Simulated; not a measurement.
# CaH3Pd (P1): convergence with smearing width

Aim: find how far smearing width must go before the results for CaH3Pd settle, at LDA. This setting moves, with any that are tied to it; all else stays.

All numbers are computed with an electronic-structure code; they aren't measurements. Logs are shortened: lines on timing, memory, paths and dates and some standing lists are left out, and cuts for length are marked.

### Step 1. The cell of the first run

The typed cell holds 5 atoms: a = 3.707 Å, b = 3.707 Å, c = 3.707 Å, α = 90.00°, β = 90.00°, γ = 90.00°.

The cell comes from a database or a generator and needn't be the stable form of this composition.

The cell isn't the ideal one: atoms moved at random, drawn with an rms of 0.05 Å.

### Step 2. With smearing width 0.3 eV

input.yaml

```yaml
crystal:
  lattice:
    - [3.70671619, 0.0, 0.0]
    - [0.0, 3.70671619, 0.0]
    - [0.0, 0.0, 3.70671619]
  atoms:
    - { symbol: Pd, position: [-0.008774, 0.009704, -0.002074] }
    - { symbol: Ca, position: [0.499936, 0.490093, 0.493368] }
    - { symbol: H, position: [0.001147, -0.005693, 0.511051] }
    - { symbol: H, position: [-0.007169, 0.50305, 0.007466] }
    - { symbol: H, position: [0.493723, -0.007568, -0.00142] }
hamiltonian:
  xc: lda
  pseudopotentials: { kind: paw }
kpoints:
  mp_grid: { grid: [5, 5, 5] }
scf:
  occupations: { method: gaussian, width: 0.3 }
output:
  forces: true
  stress: true
  eigenvalues: true
```

Potentials or basis: built-in PAW.

Command:

```sh
$ dft run input.yaml --threads 2 --pin off --max-ram 5632MiB --backend cpu --events-out ev --progress --plain --runs-dir out
```

Log:

```text
Warning: RAYON_NUM_THREADS=2 ignored (pool sized by the plan → 2); use --threads N
Engine: dft, aarch64-unknown-linux-gnu
Pseudopotentials: kind: paw
Pseudopotential: Pd, paw, valence charge 18, recommended cutoff 420 eV (normal), Pd.paw
Pseudopotential: Ca, paw, valence charge 10, recommended cutoff 420 eV (normal), Ca.paw
Pseudopotential: H, paw, valence charge 1, recommended cutoff 420 eV (normal), H.paw
Functional definition: SPW92
  exchange = slater_x
  correlation = pw_c
Crystal: 5 atoms, lattice volume = 50.929 Å³
Basis set: ecut = 420 eV, 1021 PW (Γ)
Bands: 21, of which v1, the nominal top of the filled ones, is band 16 counted from 1 (15 counted from 0)
Symmetry: 1 space group operations
Space group: P1 (ITA 1), of the structure as read, at distance tolerance 3.7e-5 Å
k-points: 63 of 125 (time reversal used)
Non-local potential: Pd, projectors of the file, l = 0: 2, l = 1: 2, l = 2: 2, l = 3: 1
Non-local potential: Ca, projectors of the file, l = 0: 3, l = 1: 2, l = 2: 2
Non-local potential: H, projectors of the file, l = 0: 2, l = 1: 1
PAW form: soft (Blöchl's): semilocal exchange-correlation on the pseudo side does not see the compensation charge
PAW frozen core: Pd, regenerated for the run's functional, and the local potential with it (the file was generated under x = pbe(κ = 0.804, μ = 0.2195149727645171), c = pbe(β = 0.06672455060314922))
PAW frozen core: Ca, regenerated for the run's functional, and the local potential with it (the file was generated under x = pbe(κ = 0.804, μ = 0.2195149727645171), c = pbe(β = 0.06672455060314922))
PAW one-centre angular grid: Pd, 590 points (default); XC on 64 Gauss nodes
PAW one-centre angular grid: Ca, 110 points (default); XC on 64 Gauss nodes
PAW one-centre angular grid: H, 110 points (default); XC on 64 Gauss nodes
Initial density: superposition of atomic densities (neutral atoms: chi_scale 0, normalization atom), corrected by the library's trained network
Initial wavefunctions: pseudopotential atomic-orbital guess
Functional: x = slater, c = lda
SCF iter   1: F=—  HF=-8667.091157 eV  |F-HF|=—  |Δ(HF+E_count)|=         —  Δρ=1.21e-2  dr2=7.87e-2  ethr=1.77e-3  ⟨swp⟩=5.3  Hψ=6420  notcnv=0
preconditioner: auto → Resta (q_TF=auto, 2.512 Å⁻¹)  ε∞=4.5  [insulator: Δε(μ)=0.342 eV  Ē_g=12.728 eV  σ=0.300 eV  W_gap=0.50  n_scr=18 (ndim 8)  ℏωp=23.8 eV  f_vac=0.000  D(μ)=1.70/eV (n_scr^D=18)  ε∞_Penn≈4.5]
SCF iter   2: F=—  HF=-8667.069195 eV  |F-HF|=—  |Δ(HF+E_count)|=   2.20e-2  Δρ=5.61e-3  dr2=1.29e-2  ethr=2.54e-4  ⟨swp⟩=2.2  Hψ=2141  notcnv=0
SCF iter   3: F=—  HF=-8667.065160 eV  |F-HF|=—  |Δ(HF+E_count)|=   4.03e-3  Δρ=2.12e-3  dr2=2.72e-3  ethr=4.16e-5  ⟨swp⟩=2.1  Hψ=1631  notcnv=0
SCF iter   4: F=—  HF=-8667.064431 eV  |F-HF|=—  |Δ(HF+E_count)|=   7.29e-4  Δρ=5.10e-4  dr2=9.20e-5  ethr=8.78e-6  ⟨swp⟩=2.0  Hψ=1759  notcnv=0
SCF iter   5: F=—  HF=-8667.064436 eV  |F-HF|=—  |Δ(HF+E_count)|=   5.37e-6  Δρ=1.92e-4  dr2=3.47e-5  ethr=2.97e-7  ⟨swp⟩=2.0  Hψ=1768  notcnv=0
SCF iter   6: F=—  HF=-8667.064431 eV  |F-HF|=—  |Δ(HF+E_count)|=   5.37e-6  Δρ=1.06e-4  dr2=1.06e-5  ethr=1.12e-7  ⟨swp⟩=1.5  Hψ=1310  notcnv=0
SCF iter   7: F=—  HF=-8667.064429 eV  |F-HF|=—  |Δ(HF+E_count)|=   2.10e-6  Δρ=3.69e-5  dr2=1.33e-6  ethr=3.42e-8  ⟨swp⟩=1.7  Hψ=1349  notcnv=0
SCF iter   8: F=-8667.064429 eV  HF=-8667.064429 eV  |F-HF|=1.13e-8  |Δ(HF+E_count)|=   2.92e-7  Δρ=3.30e-6  dr2=1.27e-8  ethr=3.23e-10  ⟨swp⟩=5.9  Hψ=5705  notcnv=0
SCF 1 converged in 8 iterations: F = -8667.064429 eV  dr2 = 1.27e-8
SCF converged after 8 iterations
Free energy (F): -8667.064429 eV
Harris-Foulkes:  -8667.064429 eV  (|F-HF|=1.13e-8)
Internal energy: -8666.993106 eV  (E = F + TS)
E sigma→0 (E₀):  -8667.028767 eV
Entropy (-TS):   -0.071322 eV (-14.264 meV/atom)
Fermi energy:    11.214484 eV
--- Per-component energies (eV) ---
  E_band       = -415.537187
  E_kinetic    = 831.643477
  E_local      = -3303.597556  (includes V_loc(G=0)·N_el)
  E_nonlocal   = 292.721602
  E_hartree    = 1290.558329
  E_xc         = -330.911623
  E_vxc        = -417.917867  (∫ρ·V_xc dr)
  E_paw        = -4440.280593  (= ΣΔE_a)
  E_vpaw       = -399.505264  (= ΣTr[D̂ρ^β])
  E_aug_tail   = -0.002800  (compensation charges beyond the density's cutoff)
  E_ewald      = -3008.087841
  E_core_change = 0.963900  (= ΣΔE_core)
  E_smearing   = -0.071322  (= −TS)
  E_closure    = 0.000000  (closes the sum)
  Σ components = -8667.064429   (vs F -8667.064429, Δ=0.00e0)
--- Forces (eV/Å), atoms counted from 1 ---
  atom   1  Pd     0.09848577    -0.25897768     0.16654660
  atom   2  Ca    -0.05420324     0.10687480     0.09281233
  atom   3  H     -0.04665960     0.07063937    -0.21971359
  atom   4  H     -0.00048409    -0.00077622    -0.04444349
  atom   5  H      0.00286147     0.08223812     0.00479268
  max |Σ_I F_I| component: 5.48e-6 eV/Å
--- Stress (GPa, compression-positive) ---
       -4.777142      -0.026138      -0.045530
       -0.026138      -4.739779       0.040974
       -0.045530       0.040974      -4.580835
  P = ⅓ Tr σ = -4.6993 GPa (-46.993 kbar)
--- Band table (eV; the first three rows and the last of 63) ---
  k-point 0: bands = ["-74.0918", "-39.8975", "-39.8937", "-39.8925", "-29.9264", "-11.1412", "-11.1405", "-11.1402", "1.6797", "4.0137", "4.0179", "7.6971", "7.7024", "7.7043", "12.5389", "12.5661", "15.2623", "15.3284", "15.3669", "15.4132", "15.4223"]
  k-point 1: bands = ["-74.0917", "-39.9005", "-39.8936", "-39.8928", "-29.9222", "-11.2020", "-11.1368", "-11.1360", "2.1238", "4.1056", "4.2806", "7.6010", "7.6041", "7.7345", "11.1682", "12.4671", "13.9335", "13.9526", "14.7568", "15.3354", "15.9721"]
  k-point 2: bands = ["-74.0916", "-39.9058", "-39.8934", "-39.8927", "-29.9156", "-11.2990", "-11.1300", "-11.1293", "3.0112", "4.2562", "4.9119", "7.4534", "7.4551", "7.7855", "8.7215", "12.3108", "13.1452", "13.1525", "15.1606", "15.2156", "15.6821"]
  k-point 62: bands = ["-74.0914", "-39.9028", "-39.8999", "-39.8954", "-29.9084", "-11.2769", "-11.1792", "-11.1749", "3.7302", "4.6255", "5.3412", "7.1382", "7.2316", "7.4150", "8.7832", "11.0758", "13.1901", "13.4016", "14.4881", "15.8292", "15.8441"]
```

Run time: 4.2 s. Hardware: 2 threads of Arm Neoverse V1, shared host; peak memory 0.35 GiB.

What came out:

```yaml
Free_energy: -8667.0644 eV
Pressure: -4.7 GPa
Largest_force: 0.323 eV/Å
Band_gap_on_the_k_mesh: none (metal or under the smearing width)
```

### Step 3. With smearing width 0.2 eV

Edit input.yaml of step 2 so:

```diff
@@ -17,3 +17,3 @@
 scf:
-  occupations: { method: gaussian, width: 0.3 }
+  occupations: { method: gaussian, width: 0.2 }
 output:
```

Potentials or basis: built-in PAW.

Command:

```sh
$ dft run input.yaml --threads 2 --pin off --max-ram 5632MiB --backend cpu --events-out ev --progress --plain --runs-dir out
```

It took 4 s on 2 threads of Arm Neoverse V1, shared host; peak memory 0.35 GiB.

Results:

| Property | Result |
| --- | --- |
| Free energy | -8667.0435 eV |
| Pressure | -4.7 GPa |
| Largest force | 0.324 eV/Å |
| Band gap on the k mesh | none (metal or under the smearing width) |

### Step 4. With smearing width 0.15 eV

Edit input.yaml of step 3 so:

```diff
@@ -17,3 +17,3 @@
 scf:
-  occupations: { method: gaussian, width: 0.2 }
+  occupations: { method: gaussian, width: 0.15 }
 output:
```

Command:

```sh
$ dft run input.yaml --threads 2 --pin off --max-ram 5632MiB --backend cpu --events-out ev --progress --plain --runs-dir out
```

It took 4.2 s on 2 threads of Arm Neoverse V1, shared host; peak memory 0.35 GiB.

What came out:

| Property | Result |
| --- | --- |
| Free energy | -8667.0345 eV |
| Pressure | -4.7 GPa |
| Largest force | 0.324 eV/Å |
| Band gap on the k mesh | none (metal or under the smearing width) |

### Step 5. With smearing width 0.1 eV

Edit input.yaml of step 4 so:

```diff
@@ -17,3 +17,3 @@
 scf:
-  occupations: { method: gaussian, width: 0.15 }
+  occupations: { method: gaussian, width: 0.1 }
 output:
```

Command:

```sh
$ dft run input.yaml --threads 2 --pin off --max-ram 5632MiB --backend cpu --events-out ev --progress --plain --runs-dir out
```

It took 4 s on 2 threads of Arm Neoverse V1, shared host; peak memory 0.35 GiB.

What came out:

| Quantity | Value |
| --- | --- |
| Free energy | -8667.0261 eV |
| Pressure | -4.7 GPa |
| Largest force | 0.325 eV/Å |
| Band gap on the k mesh | none (metal or under the smearing width) |

### Step 6. With smearing width 0.05 eV

Edit input.yaml of step 5 so:

```diff
@@ -17,3 +17,3 @@
 scf:
-  occupations: { method: gaussian, width: 0.1 }
+  occupations: { method: gaussian, width: 0.05 }
 output:
```

Potentials or basis: built-in PAW.

Command:

```sh
$ dft run input.yaml --threads 2 --pin off --max-ram 5632MiB --backend cpu --events-out ev --progress --plain --runs-dir out
```

It took 4 s on 2 threads of Arm Neoverse V1, shared host; peak memory 0.35 GiB.

Results (log left out):

```
Free energy            : -8667.0193 eV
Pressure               : -4.7 GPa
Largest force          : 0.326 eV/Å
Band gap on the k mesh : none (metal or under the smearing width)
```

### Step 7. With smearing width 0.025 eV

Edit input.yaml of step 6 so:

```diff
@@ -17,3 +17,3 @@
 scf:
-  occupations: { method: gaussian, width: 0.05 }
+  occupations: { method: gaussian, width: 0.025 }
 output:
```

Command:

```sh
$ dft run input.yaml --threads 2 --pin off --max-ram 5632MiB --backend cpu --events-out ev --progress --plain --runs-dir out
```

It took 4 s on 2 threads of Arm Neoverse V1, shared host; peak memory 0.35 GiB.

It converged, with:

| Item | Value |
| --- | --- |
| Free energy | -8667.0167 eV |
| Pressure | -4.7 GPa |
| Largest force | 0.326 eV/Å |
| Band gap on the k mesh | none (metal or under the smearing width) |

### Step 8. With smearing width 0.01 eV

Edit input.yaml of step 7 so:

```diff
@@ -17,3 +17,3 @@
 scf:
-  occupations: { method: gaussian, width: 0.025 }
+  occupations: { method: gaussian, width: 0.01 }
 output:
```

Command:

```sh
$ dft run input.yaml --threads 2 --pin off --max-ram 5632MiB --backend cpu --events-out ev --progress --plain --runs-dir out
```

It took 4.4 s on 2 threads of Arm Neoverse V1, shared host; peak memory 0.35 GiB.

It converged, with:

```yaml
Free_energy: -8667.0153 eV
Pressure: -4.7 GPa
Largest_force: 0.326 eV/Å
Band_gap_on_the_k_mesh: none (metal or under the smearing width)
```

### Step 9. With smearing width 0.005 eV

Edit input.yaml of step 8 so:

```diff
@@ -17,3 +17,3 @@
 scf:
-  occupations: { method: gaussian, width: 0.01 }
+  occupations: { method: gaussian, width: 0.005 }
 output:
```

Potentials or basis: built-in PAW.

Command:

```sh
$ dft run input.yaml --threads 2 --pin off --max-ram 5632MiB --backend cpu --events-out ev --progress --plain --runs-dir out
```

Run time: 4.4 s. Hardware: 2 threads of Arm Neoverse V1, shared host; peak memory 0.35 GiB.

The run converged. Its results:

```yaml
Free_energy: -8667.0148 eV
Pressure: -4.7 GPa
Largest_force: 0.325 eV/Å
Band_gap_on_the_k_mesh: none (metal or under the smearing width)
```

### Step 10. The series at a glance

```csv
smearing width,"energy less the tightest run, at zero smearing (meV/atom)",largest force (eV/Å),SCF cycles,CPU time (s),peak memory (GiB)
0.3 eV,-2.83,0.323,8,8.1,0.35
0.2 eV,-2.06,0.324,8,7.8,0.35
0.15 eV,-1.35,0.324,7,8.2,0.35
0.1 eV,-0.73,0.325,7,7.8,0.35
0.05 eV,-0.37,0.326,8,7.7,0.35
0.025 eV,-0.17,0.326,8,7.8,0.35
0.01 eV,-0.04,0.326,8,8.7,0.35
0.005 eV,0.00,0.325,9,8.5,0.35
```

Against the tightest run, the energy stays within 1 meV/atom from 0.1 eV on; the largest force stays within 0.005 eV/Å from 0.3 eV on. Narrower smearing needs a denser k mesh, so at a fixed mesh the narrowest width isn't the most accurate. The tightest run that finished is the yardstick and may itself not be fully converged.

Caveats: the PAW data sets come from PBE, with cores solved anew for the run's functional, which leaves a small shift of forces and pressure.
